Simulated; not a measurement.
**LiC: energy over two strains**

Aim: map the energy of LiC (Immm, No. 71; 4 atoms in the cell) over two coordinates, and find its wells, ridges and stiffness.

Program: an electronic-structure code. Level of theory: DFT PBE, scalar-relativistic, plane waves, PAW. These are calculated values, not measurements.

## Step 1: The structure to begin with

It takes space group Immm (No. 71, orthorhombic). The conventional cell has a = 3.652 Å, b = 4.831 Å, c = 5.434 Å, α = 90.00°, β = 90.00°, γ = 90.00°. Around Li (site symmetry mm2) lie 6 C at 2.21 to 2.40 Å. Around C (site symmetry m2m) lie 1 C at 1.23 Å.

As a file:

```cif
data_structure
_symmetry_space_group_name_H-M 'P 1'
_symmetry_Int_Tables_number 1
_cell_length_a 4.0685
_cell_length_b 4.0685
_cell_length_c 4.0685
_cell_angle_alpha 126.665
_cell_angle_beta 107.155
_cell_angle_gamma 96.195
_cell_volume 47.94
loop_
_atom_site_label
_atom_site_type_symbol
_atom_site_fract_x
_atom_site_fract_y
_atom_site_fract_z
_atom_site_occupancy
Li1 Li 0.73600 0.23600 0.50000 1
Li2 Li 0.26400 0.76400 0.50000 1
C1 C 0.12690 0.00000 0.12690 1
C2 C 0.87310 0.00000 0.87310 1
```

The structure comes from the Crystallography Open Database.

## Step 2: Quick check of gap, pressure and forces

Input file input.yaml:

```yaml
crystal:
  lattice:
    - [-1.826, 2.4156, 2.7172]
    - [1.826, -2.4156, 2.7172]
    - [1.826, 2.4156, -2.7172]
  atoms:
    - { symbol: Li, position: [0.736, 0.236, 0.5] }
    - { symbol: Li, position: [0.264, 0.764, 0.5] }
    - { symbol: C, position: [0.1269, 0.0, 0.1269] }
    - { symbol: C, position: [0.8731, 0.0, 0.8731] }
basis:
  ecutwfc: 520.0
kpoints:
  mp_grid: { grid: [6, 6, 6] }
hamiltonian:
  xc: pbe
scf:
  occupations: { method: gaussian, width: 0.1 }
output:
  forces: true
  stress: true
  eigenvalues: true
```

Run with:

```console
> dft run input.yaml --threads 1 --pin off --max-ram 2048MiB --backend cpu --events-out ev --progress --plain --runs-dir out
```

Output:

```text
Warning: RAYON_NUM_THREADS=1 ignored (pool sized by the plan → 1); use --threads N
Engine: dft, aarch64-unknown-linux-gnu
Pseudopotentials: kind: paw
Pseudopotential: Li, paw, valence charge 3, recommended cutoff 420 eV (normal), Li.paw
Pseudopotential: C, paw, valence charge 4, recommended cutoff 420 eV (normal), C.paw
Functional definition: PBE
  parameter kappa = 0.804
  parameter beta = 0.06672455060314922
  exchange = pbe_x(kappa = kappa, mu = beta*pi^2/3)
  correlation = pbe_c(beta = beta)
Crystal: 4 atoms, lattice volume = 47.941 Å³
Basis set: ecut = 520 eV, 1301 PW (Γ), exchange–correlation on 64×64×64 points (8 copies of the dense FFT grid, shifted against one another)
Bands: 11, of which v1, the nominal top of the filled ones, is band 7 counted from 1 (6 counted from 0)
Symmetry: 8 space group operations
Space group: Immm (ITA 71), of the structure as read, at distance tolerance 3.6e-5 Å
k-points: 46 of 216
Non-local potential: Li, projectors of the file, l = 0: 3, l = 1: 2, l = 2: 1
Non-local potential: C, projectors of the file, l = 0: 2, l = 1: 2, l = 2: 1
PAW form: soft (Blöchl's): semilocal exchange-correlation on the pseudo side does not see the compensation charge
PAW one-centre angular grid: Li, 110 points (default); XC on 64 Gauss nodes
PAW one-centre angular grid: C, 110 points (default); XC on 64 Gauss nodes
Initial density: superposition of atomic densities (neutral atoms: chi_scale 0, normalization atom), corrected by the library's trained network
Initial wavefunctions: pseudopotential atomic-orbital guess
Functional: x = pbe(κ = 0.804, μ = 0.2195149727645171), c = pbe(β = 0.06672455060314922)
SCF iter   1: F=—  HF=-911.215211 eV  |F-HF|=—  |Δ(HF+E_count)|=         —  Δρ=1.26e-3  dr2=2.80e-4  ethr=1.77e-3  ⟨swp⟩=5.0  Hψ=2845  notcnv=0
preconditioner: auto → none  [insulator: Δε(μ)=3.556 eV  Ē_g=11.097 eV  σ=0.100 eV  W_gap=1.00  n_scr=12 (ndim 8)  ℏωp=17.0 eV  f_vac=0.013  D(μ)=0.00/eV (n_scr^D=0)  ε∞_Penn≈3.3]
SCF iter   2: F=—  HF=-911.218416 eV  |F-HF|=—  |Δ(HF+E_count)|=   3.20e-3  Δρ=6.38e-4  dr2=6.31e-5  ethr=2.00e-6  ⟨swp⟩=2.2  Hψ=1098  notcnv=0
SCF iter   3: F=—  HF=-911.219515 eV  |F-HF|=—  |Δ(HF+E_count)|=   1.10e-3  Δρ=1.98e-4  dr2=2.55e-5  ethr=4.51e-7  ⟨swp⟩=2.0  Hψ=736  notcnv=0
SCF iter   4: F=—  HF=-911.219528 eV  |F-HF|=—  |Δ(HF+E_count)|=   1.33e-5  Δρ=3.29e-5  dr2=2.50e-7  ethr=1.82e-7  ⟨swp⟩=2.0  Hψ=690  notcnv=0
iter 5 did not close the SCF: its close was put off for the readings that it lacked (scf_convergence_deferred on its scf_iter line)
SCF iter   5: F=-911.219529 eV  HF=-911.219529 eV  |F-HF|=3.37e-8  |Δ(HF+E_count)|=   2.39e-7  Δρ=6.89e-6  dr2=1.15e-8  ethr=1.79e-9  ⟨swp⟩=2.0  Hψ=735  notcnv=0
SCF iter   6: F=-911.219529 eV  HF=-911.219529 eV  |F-HF|=8.38e-10  |Δ(HF+E_count)|=   3.68e-8  Δρ=1.30e-6  dr2=3.61e-10  ethr=8.18e-11  ⟨swp⟩=2.6  Hψ=1755  notcnv=0
SCF 1 converged in 6 iterations: F = -911.219529 eV  dr2 = 3.61e-10
SCF converged after 6 iterations
Free energy (F): -911.219529 eV
Harris-Foulkes:  -911.219529 eV  (|F-HF|=8.38e-10)
Internal energy: -911.219529 eV  (E = F + TS)
E sigma→0 (E₀):  -911.219529 eV
Fermi energy:    2.686431 eV
--- Per-component energies (eV) ---
  E_band       = -197.360362
  E_kinetic    = 219.098253
  E_local      = -544.658873  (includes V_loc(G=0)·N_el)
  E_nonlocal   = -9.367590
  E_hartree    = 160.624681
  E_xc         = -116.801675
  E_vxc        = -145.399856  (∫ρ·V_xc dr)
  E_paw        = -240.179979  (= ΣΔE_a)
  E_vpaw       = -38.281381  (= ΣTr[D̂ρ^β])
  E_aug_tail   = -0.000203  (compensation charges beyond the density's cutoff)
  E_ewald      = -379.934143
  E_smearing   = -0.000000  (= −TS)
  E_closure    = 0.000000  (closes the sum)
  Σ components = -911.219529   (vs F -911.219529, Δ=0.00e0)
--- Forces (eV/Å), atoms counted from 1 ---
  atom   1  Li     0.00000000     0.00000000     0.02706251
  atom   2  Li    -0.00000000    -0.00000000    -0.02706251
  atom   3  C     -0.00000000     2.72661640     0.00000000
  atom   4  C      0.00000000    -2.72661640    -0.00000000
  max |Σ_I F_I| component: 8.88e-16 eV/Å
--- Stress (GPa, compression-positive) ---
       -0.804354       0.000000       0.000000
        0.000000      10.100991      -0.000000
        0.000000      -0.000000      -1.219229
  P = ⅓ Tr σ = 2.6925 GPa (26.925 kbar)
--- Band table (eV; the first three rows and the last of 46) ---
  k-point 0: bands = ["-42.3551", "-42.3139", "-11.3244", "-1.1678", "-0.8829", "0.4411", "0.5737", "4.4620", "7.6799", "8.5636", "10.6526"]
  k-point 1: bands = ["-42.3529", "-42.3154", "-11.2528", "-1.7715", "-0.3663", "0.1435", "0.3691", "5.0039", "6.7519", "9.0135", "10.4969"]
  k-point 2: bands = ["-42.3485", "-42.3185", "-11.1030", "-2.1886", "-0.7510", "-0.3332", "0.6381", "5.1832", "6.0657", "10.1164", "11.1086"]
  k-point 45: bands = ["-42.3394", "-42.3278", "-11.0378", "-2.8333", "-1.1937", "-0.2232", "0.1238", "8.0966", "8.8327", "8.9008", "10.2238"]
```

Wall time 2.2 s (1 thread of Arm Neoverse V1, shared host); peak memory 0.32 GiB.

From the probe: pressure 2.7 GPa, largest force 2.73 eV/Å, gap on this mesh 3.56 eV. With stress or forces this large, a rough relaxation on a coarse mesh goes ahead of the careful one.

## Step 3: Rough relaxation on the coarse mesh

input.yaml, as its differences from that of step 2:

```diff
@@ -22 +22,6 @@
   eigenvalues: true
+relax:
+  adjacent_minimum: "off"
+  f_tol: 0.05
+  max_steps: 80
+  cell: { stress_tol: 0.5 }
```

Run with:

```console
> dft run input.yaml --threads 1 --pin off --max-ram 2048MiB --backend cpu --events-out ev --progress --plain --runs-dir out
```

Output:

```text
Warning: RAYON_NUM_THREADS=1 ignored (pool sized by the plan → 1); use --threads N
[... 9 set-up lines as earlier in the session ...]
Crystal: 4 atoms, lattice volume = 47.941 Å³
Basis set: ecut = 520 eV, 1301 PW (Γ), exchange–correlation on 64×64×64 points (8 copies of the dense FFT grid, shifted against one another)
Bands: 11, of which v1, the nominal top of the filled ones, is band 7 counted from 1 (6 counted from 0)
[... 2 set-up lines as earlier in the session ...]
k-points: 46 of 216
[... 8 set-up lines as earlier in the session ...]
SCF iter   1: F=—  HF=-911.215211 eV  |F-HF|=—  |Δ(HF+E_count)|=         —  Δρ=1.26e-3  dr2=2.80e-4  ethr=1.77e-3  ⟨swp⟩=5.0  Hψ=2845  notcnv=0
preconditioner: auto → none  [insulator: Δε(μ)=3.556 eV  Ē_g=11.097 eV  σ=0.100 eV  W_gap=1.00  n_scr=12 (ndim 8)  ℏωp=17.0 eV  f_vac=0.013  D(μ)=0.00/eV (n_scr^D=0)  ε∞_Penn≈3.3]
SCF iter   2: F=—  HF=-911.218416 eV  |F-HF|=—  |Δ(HF+E_count)|=   3.20e-3  Δρ=6.38e-4  dr2=6.31e-5  ethr=2.00e-6  ⟨swp⟩=2.2  Hψ=1098  notcnv=0
SCF iter   3: F=—  HF=-911.219515 eV  |F-HF|=—  |Δ(HF+E_count)|=   1.10e-3  Δρ=1.98e-4  dr2=2.55e-5  ethr=4.51e-7  ⟨swp⟩=2.0  Hψ=736  notcnv=0
SCF iter   4: F=—  HF=-911.219528 eV  |F-HF|=—  |Δ(HF+E_count)|=   1.33e-5  Δρ=3.29e-5  dr2=2.50e-7  ethr=1.82e-7  ⟨swp⟩=2.0  Hψ=690  notcnv=0
iter 5 did not close the SCF: its close was put off for the readings that it lacked (scf_convergence_deferred on its scf_iter line)
SCF iter   5: F=-911.219529 eV  HF=-911.219529 eV  |F-HF|=3.37e-8  |Δ(HF+E_count)|=   2.39e-7  Δρ=6.89e-6  dr2=1.15e-8  ethr=1.79e-9  ⟨swp⟩=2.0  Hψ=735  notcnv=0
SCF iter   6: F=-911.219529 eV  HF=-911.219529 eV  |F-HF|=8.38e-10  |Δ(HF+E_count)|=   3.68e-8  Δρ=1.30e-6  dr2=3.61e-10  ethr=8.19e-11  ⟨swp⟩=2.6  Hψ=1751  notcnv=0
SCF 1 converged in 6 iterations: F = -911.219529 eV  dr2 = 3.61e-10
relax step   1: F+E_penalty+E_count = -911.21952863 eV  Δ(F+E_penalty+E_count) = +0.000e0 eV  max|allowed force component| = 2.727e0 eV/Å  Δτ_max = 0.0000 Å  P = +2.692 GPa  Ω = 47.941 Å³  (6 SCF iters, dr2 threshold 1.00e-7 eV, accepted)
Crystal: 4 atoms, lattice volume = 47.408 Å³
Basis set: ecut = 520 eV, 1281 PW (Γ), exchange–correlation on 64×64×64 points (8 copies of the dense FFT grid, shifted against one another)
Initial density: handed on by an earlier stage of this run
Initial wavefunctions: those handed on with the density
iter 1 solved again at ethr=9.37e-5 eV; its pass at ethr=3.10e-3 eV (dr2=1.31e-2 eV) is discarded
SCF iter   1: F=—  HF=-911.267814 eV  |F-HF|=—  |Δ(HF+E_count)|=         —  Δρ=5.83e-3  dr2=1.37e-2  ethr=9.37e-5  ⟨swp⟩=1.3  Hψ=3185  notcnv=0
preconditioner: auto → none  [insulator: Δε(μ)=3.334 eV  Ē_g=10.971 eV  σ=0.100 eV  W_gap=1.00  n_scr=12 (ndim 8)  ℏωp=17.1 eV  f_vac=0.012  D(μ)=0.00/eV (n_scr^D=0)  ε∞_Penn≈3.4]
SCF iter   2: F=—  HF=-911.263505 eV  |F-HF|=—  |Δ(HF+E_count)|=   4.31e-3  Δρ=1.77e-3  dr2=7.67e-4  ethr=9.37e-5  ⟨swp⟩=2.0  Hψ=779  notcnv=0
SCF iter   3: F=—  HF=-911.263416 eV  |F-HF|=—  |Δ(HF+E_count)|=   8.91e-5  Δρ=8.32e-4  dr2=1.08e-4  ethr=5.48e-6  ⟨swp⟩=2.1  Hψ=674  notcnv=0
SCF iter   4: F=—  HF=-911.263396 eV  |F-HF|=—  |Δ(HF+E_count)|=   1.98e-5  Δρ=3.35e-4  dr2=1.85e-5  ethr=7.68e-7  ⟨swp⟩=1.0  Hψ=506  notcnv=0
SCF iter   5: F=—  HF=-911.263398 eV  |F-HF|=—  |Δ(HF+E_count)|=   1.48e-6  Δρ=6.00e-5  dr2=5.76e-7  ethr=1.32e-7  ⟨swp⟩=2.4  Hψ=707  notcnv=0
SCF iter   6: F=-911.263398 eV  HF=-911.263398 eV  |F-HF|=3.70e-9  |Δ(HF+E_count)|=   1.57e-7  Δρ=9.12e-6  dr2=1.58e-8  ethr=2.86e-9  ⟨swp⟩=5.0  Hψ=2207  notcnv=0
SCF 2 converged in 6 iterations: F = -911.263398 eV  dr2 = 1.58e-8
relax step   2: F+E_penalty+E_count = -911.26339787 eV  Δ(F+E_penalty+E_count) = -4.387e-2 eV  max|allowed force component| = 3.458e-1 eV/Å  Δτ_max = 0.0139 Å  P = +0.177 GPa  Ω = 47.408 Å³  energy of the carried Pulay correction = +2.136e-5 eV  (6 SCF iters, dr2 threshold 4.00e-7 eV, accepted)
Crystal: 4 atoms, lattice volume = 47.165 Å³
Basis set: ecut = 520 eV, 1279 PW (Γ), exchange–correlation on 64×64×64 points (8 copies of the dense FFT grid, shifted against one another)
iter 1 solved again at ethr=9.59e-7 eV; its pass at ethr=3.10e-3 eV (dr2=1.34e-4 eV) is discarded
SCF iter   1: F=—  HF=-911.264586 eV  |F-HF|=—  |Δ(HF+E_count)|=         —  Δρ=7.79e-4  dr2=1.64e-4  ethr=9.59e-7  ⟨swp⟩=2.1  Hψ=3364  notcnv=0
preconditioner: auto → none  [insulator: Δε(μ)=3.354 eV  Ē_g=11.022 eV  σ=0.100 eV  W_gap=1.00  n_scr=12 (ndim 8)  ℏωp=17.1 eV  f_vac=0.012  D(μ)=0.00/eV (n_scr^D=0)  ε∞_Penn≈3.4]
SCF iter   2: F=—  HF=-911.264511 eV  |F-HF|=—  |Δ(HF+E_count)|=   7.46e-5  Δρ=2.88e-4  dr2=1.66e-5  ethr=9.59e-7  ⟨swp⟩=2.0  Hψ=727  notcnv=0
SCF iter   3: F=—  HF=-911.264512 eV  |F-HF|=—  |Δ(HF+E_count)|=   1.39e-6  Δρ=1.11e-4  dr2=2.05e-6  ethr=1.19e-7  ⟨swp⟩=2.2  Hψ=684  notcnv=0
SCF iter   4: F=-911.264513 eV  HF=-911.264513 eV  |F-HF|=5.24e-8  |Δ(HF+E_count)|=   7.80e-7  Δρ=1.28e-5  dr2=3.71e-8  ethr=2.86e-9  ⟨swp⟩=6.2  Hψ=2449  notcnv=0
SCF 3 converged in 4 iterations: F = -911.264513 eV  dr2 = 3.71e-8
relax step   3: F+E_penalty+E_count = -911.26451312 eV  Δ(F+E_penalty+E_count) = -1.115e-3 eV  max|allowed force component| = 1.333e-2 eV/Å  Δτ_max = 0.0019 Å  P = -0.079 GPa  Ω = 47.165 Å³  energy of the carried Pulay correction = +3.115e-5 eV  (4 SCF iters, dr2 threshold 4.00e-7 eV, accepted)
Initial wavefunctions: pseudopotential atomic-orbital guess (no wavefunctions were taken with the density)
iter 1 solved again at ethr=8.85e-8 eV; its pass at ethr=3.10e-3 eV (dr2=1.24e-5 eV) is discarded
SCF iter   1: F=—  HF=-911.264520 eV  |F-HF|=—  |Δ(HF+E_count)|=         —  Δρ=1.61e-5  dr2=4.43e-8  ethr=8.85e-8  ⟨swp⟩=3.7  Hψ=4268  notcnv=0
preconditioner: auto → none  [insulator: Δε(μ)=3.357 eV  Ē_g=11.028 eV  σ=0.100 eV  W_gap=1.00  n_scr=12 (ndim 8)  ℏωp=17.1 eV  f_vac=0.012  D(μ)=0.00/eV (n_scr^D=0)  ε∞_Penn≈3.4]
SCF iter   2: F=—  HF=-911.264486 eV  |F-HF|=—  |Δ(HF+E_count)|=   3.41e-5  Δρ=8.48e-6  dr2=1.12e-8  ethr=3.16e-10  ⟨swp⟩=2.3  Hψ=851  notcnv=0
SCF iter   3: F=-911.264486 eV  HF=-911.264486 eV  |F-HF|=6.04e-10  |Δ(HF+E_count)|=   2.56e-8  Δρ=2.41e-6  dr2=3.37e-9  ethr=2.86e-11  ⟨swp⟩=6.0  Hψ=2220  notcnv=0
SCF 4 converged in 3 iterations: F = -911.264486 eV  dr2 = 3.37e-9
relax step   4: F+E_penalty+E_count = -911.26448635 eV  Δ(F+E_penalty+E_count) = +2.677e-5 eV  max|allowed force component| = 1.363e-2 eV/Å  Δτ_max = 0.0000 Å  P = -0.079 GPa  Ω = 47.165 Å³  stress off target by 8.58e-2 GPa  SCF on the basis re-selected at this cell (its energy is not comparable with the rows above)  (3 SCF iters)
basis re-selected at this cell: Δ(F+E_penalty+E_count) = +2.677e-5 eV, ΔP = -0.000 GPa vs the last step (what re-selecting the basis moved, of the pressure what is left beyond the Pulay correction that the steps carried, after the strain that the cell walked since its last selection, with what the two solves' SCF thresholds leave and, on support functions, any second-order correction that the steps lacked; it is no measure of the basis error at this ecutwfc). This SCF's stress stands 8.58e-2 GPa from its target on what of the cell is left free (relax.cell.stress_tol is 5.00e-1 GPa) and its largest allowed force component is 1.36e-2 eV/Å (relax.f_tol is 5.00e-2 eV/Å): within both
SCF converged after 3 iterations
Free energy (F): -911.264486 eV
Harris-Foulkes:  -911.264486 eV  (|F-HF|=6.04e-10)
Internal energy: -911.264486 eV  (E = F + TS)
E sigma→0 (E₀):  -911.264486 eV
Fermi energy:    2.698168 eV
--- Per-component energies (eV) ---
  E_band       = -195.352193
  E_kinetic    = 217.657567
  E_local      = -532.388019  (includes V_loc(G=0)·N_el)
  E_nonlocal   = -9.887297
  E_hartree    = 156.150428
  E_xc         = -116.528626
  E_vxc        = -145.063314  (∫ρ·V_xc dr)
  E_paw        = -239.934951  (= ΣΔE_a)
  E_vpaw       = -37.970843  (= ΣTr[D̂ρ^β])
  E_aug_tail   = -0.000203  (compensation charges beyond the density's cutoff)
  E_ewald      = -386.333385
  E_smearing   = -0.000000  (= −TS)
  E_closure    = -0.000000  (closes the sum)
  Σ components = -911.264486   (vs F -911.264486, Δ=0.00e0)
--- Forces (eV/Å), atoms counted from 1 ---
  atom   1  Li     0.00000000     0.00000000     0.00550681
  atom   2  Li    -0.00000000    -0.00000000    -0.00550681
  atom   3  C     -0.00000000     0.01363474     0.00000000
  atom   4  C      0.00000000    -0.01363474    -0.00000000
  max |Σ_I F_I| component: 1.12e-16 eV/Å
--- Stress (GPa, compression-positive) ---
       -0.076960       0.000000       0.000000
        0.000000      -0.074607      -0.000000
        0.000000      -0.000000      -0.085758
  P = ⅓ Tr σ = -0.0791 GPa (-0.791 kbar)
--- Band table (eV; the first three rows and the last of 46) ---
  k-point 0: bands = ["-42.1822", "-42.1381", "-11.1042", "-1.1787", "-0.7780", "0.6915", "0.7987", "4.3745", "7.5134", "8.7560", "10.8708"]
  k-point 1: bands = ["-42.1799", "-42.1396", "-11.0268", "-1.7668", "-0.2464", "0.3667", "0.5360", "4.9307", "6.6470", "9.2102", "10.6507"]
  k-point 2: bands = ["-42.1753", "-42.1428", "-10.8643", "-2.2054", "-0.5955", "-0.1408", "0.7412", "5.1510", "5.9933", "10.2425", "11.2436"]
  k-point 45: bands = ["-42.1658", "-42.1524", "-10.7852", "-2.9123", "-1.0326", "-0.0566", "0.2070", "8.2451", "8.7128", "8.7443", "10.4730"]
--- Relaxed structure (3 steps of the walk, 3 accepted, 1 SCFs on fresh bases) ---
  F+E_penalty+E_count = -911.26448635 eV   max|allowed force component| = 1.363e-2 eV/Å   (the final SCF, on the basis selected at the relaxed cell)
  cell:  # Å, volume = 47.1653 Å³
    - [-1.8156312395747853, 2.4169232133963447, 2.687025893677739]
    - [1.8156312395747853, -2.4169232133963447, 2.687025893677739]
    - [1.8156312395747853, 2.4169232133963447, -2.687025893677739]
  atoms:
    - { symbol: Li, position: [0.7377801406265819, 0.2377801406265819, 0.5] }
    - { symbol: Li, position: [0.26221985937341813, 0.7622198593734181, 0.49999999999999994] }
    - { symbol: C, position: [0.13008487205648378, 6.982753576658556e-20, 0.13008487205648378] }
    - { symbol: C, position: [0.8699151279435162, 6.982753576657461e-20, 0.8699151279435162] }
```

Run time: 9.4 s. Hardware: 1 thread of Arm Neoverse V1, shared host; peak memory 0.33 GiB.

The steps of the relaxation:

```
step  energy from step 1 (eV/cell)  largest force component (eV/Å)  pressure (GPa)  volume (Å³)
   1                        0.0000                          2.7266            2.69        47.94
   2                       -0.0439                          0.3458            0.18        47.41
   3                       -0.0450                          0.0133           -0.08        47.17
   4                       -0.0450                          0.0136           -0.08        47.17
```

Step 1 is the start. Step 4 repeats the geometry before it on a plane-wave basis chosen anew for that cell, so its energy need not be comparable with the rows above.

Lengths and angles in the start's conventional setting:

|  | before | after | change |
| --- | --- | --- | --- |
| a (Å) | 3.652 | 3.631 | -0.6 % |
| b (Å) | 4.831 | 4.834 | +0.1 % |
| c (Å) | 5.434 | 5.374 | -1.1 % |
| volume (Å³/atom) | 11.99 | 11.79 | -1.6 % |
| shortest distance (Å) | 1.226 | 1.258 | +2.6 % |
| space group (0.01 Å) | Immm | Immm | same |

The run keeps the 8 symmetry operations of the start, so it could not have lowered the symmetry.

[end of part 1 of 4]
